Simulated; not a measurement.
# Polymorphs and borrowed structures of SrBrF

SrBrF was placed in 6 structures, taken from a database of computed structures, borrowed from other compounds or built from prototypes, and relaxed with PBEsol and then r2SCAN+rVV10, symmetry kept. Energies are static, from a final single point; gaps are the least over its mesh and special points. Computed values for non-magnetic cells; some structures come from databases, others from prototypes and may be hypothetical.

```csv
start,ends in,volume (Å³/atom),"energy, r2SCAN+rVV10 (meV/atom)","gap, r2SCAN+rVV10 (eV)",shaken (PBEsol)
PbFCl type,P4/nmm,21.49,0,5.75,returns (6 atoms)
AlClO type (No. 59),Pmmn,28.01,285,3.88,falls 227 meV
YOF type (No. 166),R-3m,25.62,155,4.79,returns (6 atoms)
LiBC type (No. 194),P6_3/mmc,21.73,877,2.67,falls 576 meV
CrClO type (No. 59),Pmmn,27.99,285,3.88,falls 227 meV
database cell P4/nmm (6 atoms),P4/nmm,21.49,0,5.75,returns (6 atoms)
```
Energies count from the lowest cell; the last column tells what a randomly displaced small cell does when relaxed without symmetry, which tests only the distortions that fit it.

Of the symmetric cells the lowest is the one started from database cell P4/nmm (6 atoms), which ends in P4/nmm (No. 129), 155 meV an atom below the next (YOF type (No. 166)). With PBEsol some shaken cells land within 15 meV an atom of the lowest symmetric one. Other structures, not tried here, could lie lower.

The start from PbFCl type relaxes into the same structure as database cell P4/nmm (6 atoms). The start from AlClO type (No. 59) relaxes into the same structure as CrClO type (No. 59). The falls are PBEsol's, in meV an atom on the shaken cell's own mesh; a cell that falls isn't a minimum, and its place in the table may change once it distorts.

The cells in order of energy (the first three):
- database cell P4/nmm (6 atoms): P4/nmm, 21.49 Å³ an atom. Around Sr lie 4 F at 2.50 Å and 5 Br at 3.21–3.38 Å; around Br lie 5 Sr at 3.21–3.38 Å and 4 F at 3.32 Å; around F lie 4 Sr at 2.50 Å and 4 Br at 3.32 Å.
- YOF type (No. 166): R-3m, 25.62 Å³ an atom. Around Sr lie 4 F at 2.45–2.59 Å and 3 Br at 2.99 Å; around Br lie 3 Sr at 2.99 Å; around F lie 4 Sr at 2.45–2.59 Å.
- CrClO type (No. 59): Pmmn, 27.99 Å³ an atom. Around Sr lie 4 F at 2.44–2.64 Å and 2 Br at 2.90 Å; around Br lie 2 Sr at 2.90 Å; around F lie 4 Sr at 2.44–2.64 Å.

The lowest symmetric cell:
```xyz
6
Lattice="4.2011 0.0000 0.0000 0.0000 4.2011 0.0000 0.0000 0.0000 7.3059" Properties=species:S:1:pos:R:3 pbc="T T T"
Sr    0.0000    2.1006    5.9534
Sr    2.1006    0.0000    1.3525
Br    2.1006    0.0000    4.7375
Br    0.0000    2.1006    2.5684
F     2.1006    2.1006    0.0000
F     0.0000    0.0000    0.0000
```

Spin-orbit coupling is left out.

Wall-clock times with 6 atoms in the input: r2SCAN+rVV10 single point (6 runs), 16 to 61 s each; PBEsol relaxation (12 runs), 19 s to 11 min each; r2SCAN+rVV10 relaxation (6 runs), 38 s to 3.4 min each. They ran on 2 threads of various AMD EPYC, Arm Neoverse and Intel Xeon processors. Launch command: `dft run input.yaml --threads 2 --pin off --max-ram 2211MiB --backend cpu --events-out ev --progress --plain --runs-dir out`. Each time covers all that its run computed. The hosts were shared, and the program was a development build.
